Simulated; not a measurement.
**AlPt: the effect of functional**

AlPt:

```xyz
2
Lattice="3.0915 0.0000 0.0000 0.0000 3.0915 0.0000 0.0000 0.0000 3.0915" Properties=species:S:1:pos:R:3 pbc="T T T"
Pt    1.5458    1.5458    1.5458
Al    0.0000    0.0000    0.0000
```

Measurements of this composition are mostly on another form, of space group No. 198.

Alike in all runs:

```yaml
Program: an electronic-structure code
Task: band structure
Potentials_or_basis: all-electron LAPW, scalar-relativistic
Basis_error_allowed: 0.001 eV/atom
k_mesh: 9 × 9 × 9
Occupations: fermi-dirac, width 0.05 eV
Spin: no spin polarisation
```

Q: One run gave: pressure -4.6 GPa. Which functional did it use?
A. r2SCAN
B. PBEsol
C. LDA
D. BLYP

A: A.

```tsv
functional	cutoff	pressure (GPa)
LDA	230 eV	-9.8
PBEsol	229 eV	-5.7
BLYP	229 eV	6.9
r2SCAN	229 eV	-4.6
```

Not every run made on this cell is shown here.

Timing: 4 timed runs behind this (inputs of 2 atoms) needed 13 to 16 s of wall time each, on one thread of Arm Neoverse V1. The hosts were shared, and the program was a development build.
